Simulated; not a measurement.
LaC2:

```xyz
3
Lattice="-1.9670 1.9670 3.2860 1.9670 -1.9670 3.2860 1.9670 1.9670 -3.2860" Properties=species:S:1:pos:R:3 pbc="T T T"
La    0.0000    0.0000    0.0000
C     0.0000    0.0000    3.9235
C     0.0000    0.0000    2.6485
```

| Property | Result |
| --- | --- |
| Program | unnamed code |
| Task | relaxation of cell and atoms |
| Functional | PBEsol |
| Dispersion | D4 |
| Potentials or basis | built-in PAW |
| Cutoff | 420 eV (not typed: the program's choice for these potentials) |
| k mesh | 10 × 10 × 10 |
| Occupations | fermi-dirac, width 0.05 eV |
| Spin | no spin polarisation |

At the start: volume 16.95 Å³/atom.

Question: Where does the relaxation end?

Answer: It ends after 7 steps and the volume is 16.23 Å³/atom (-4.3 %); space group I4/mmm (No. 139, to 0.05 Å).

Step by step:
| step | energy change (eV) | largest force (eV/Å) | volume (Å³) |
| --- | --- | --- | --- |
| 1 | 0.0000 | 1.3047 | 50.86 |
| 2 | -0.0425 | 0.1582 | 49.01 |
| 3 | -0.0436 | 0.0066 | 48.70 |
| 4 | -0.0436 | 0.0001 | 48.72 |
| 5 | -0.0413 | 0.0018 | 48.72 |
| 6 | -0.0414 | 0.0017 | 48.69 |
| 7 | -0.0414 | 0.0018 | 48.69 |

Final structure:
```cif
data_structure
_symmetry_space_group_name_H-M 'P 1'
_symmetry_Int_Tables_number 1
_cell_length_a 4.2517
_cell_length_b 4.2517
_cell_length_c 4.2517
_cell_angle_alpha 125.900
_cell_angle_beta 125.900
_cell_angle_gamma 80.052
_cell_volume 48.69
loop_
_atom_site_label
_atom_site_type_symbol
_atom_site_fract_x
_atom_site_fract_y
_atom_site_fract_z
_atom_site_occupancy
La1 La 0.00000 0.00000 0.00000 1
C1 C 0.59933 0.59933 0.00000 1
C2 C 0.40067 0.40067 0.00000 1
```

Caveat: the plane-wave basis is chosen anew once the cell has moved, so the energies of steps on either side of that aren't comparable; the PAW data sets come from PBE, with cores solved anew for the run's functional, which leaves a small shift of forces and pressure.

Time and hardware: the PBEsol+D4 cell relaxation behind this (3 atoms in its input) needed 15 s (wall time) on 2 threads of Intel Xeon Platinum 8488C (Sapphire Rapids), with a peak memory of 0.46 GiB. Command: `dft run input.yaml --threads 2 --pin off --max-ram 5632MiB --backend cpu --events-out ev --progress --plain --runs-dir out`. The host was shared with other jobs. The program was a development build.
